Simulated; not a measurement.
Time and memory for HS2NO4F2

```yaml
crystal:
  lattice:
    - [5.296802, 0.0, 0.0]
    - [0.0, 7.978417, 0.0]
    - [-1.246063, 0.0, 6.813349]
  atoms:
    - { symbol: H, position: [0.041393, 0.004357, 0.77988] }
    - { symbol: H, position: [0.958607, 0.504357, 0.22012] }
    - { symbol: S, position: [0.676428, 0.932314, 0.895156] }
    - { symbol: S, position: [0.323572, 0.432314, 0.104844] }
    - { symbol: S, position: [0.771014, 0.209692, 0.633413] }
    - { symbol: S, position: [0.228986, 0.709692, 0.366587] }
    - { symbol: "N", position: [0.846919, 0.028351, 0.751432] }
    - { symbol: "N", position: [0.153081, 0.528351, 0.248568] }
    - { symbol: O, position: [0.79761, 0.776063, 0.94895] }
    - { symbol: O, position: [0.20239, 0.276063, 0.05105] }
    - { symbol: O, position: [0.411156, 0.949538, 0.813518] }
    - { symbol: O, position: [0.588844, 0.449538, 0.186482] }
    - { symbol: O, position: [0.637051, 0.318865, 0.741874] }
    - { symbol: O, position: [0.362949, 0.818865, 0.258126] }
    - { symbol: O, position: [0.990608, 0.256171, 0.554829] }
    - { symbol: O, position: [0.009392, 0.756171, 0.445171] }
    - { symbol: F, position: [0.726568, 0.046865, 0.085077] }
    - { symbol: F, position: [0.273432, 0.546865, 0.914923] }
    - { symbol: F, position: [0.563932, 0.140983, 0.457373] }
    - { symbol: F, position: [0.436068, 0.640983, 0.542627] }
kpoints:
  mp_grid: { grid: [5, 3, 4] }
scf:
  occupations: { method: fermi_dirac, width: 0.02 }
hamiltonian:
  xc: r2scan
  pseudopotentials: { kind: paw }
output:
  forces: true
  stress: true
  populations: true
  efg:
    quadrupole_moments_barn: { H: 0.00285783, S: -0.0694, "N": 0.02044, O: -0.02558 }
    contact_densities: true
  write_density: true
  write_potential: true
  elf: true
  volumetric_format: npy
```

```sh
dft run input.yaml --threads 1 --pin off --max-ram 2560MiB --backend cpu --events-out ev --progress --plain --runs-dir out
```

It runs on 1 thread of Arm Neoverse V1 (aarch64; 8 cores open to the job, memory cap 2.5 GiB, no GPU), a shared host with a load of 0.5 a core.

Question: Estimate the wall time and the peak memory.

Answer: About 2.7 min of wall time (2.7 min of CPU time) and 1.1 GiB. The run holds 112 valence electrons in 76 bands, about 7359 plane waves a k-point and 22 irreducible k-points, and took 9 SCF iterations. Times on a shared host vary by tens of per cent.
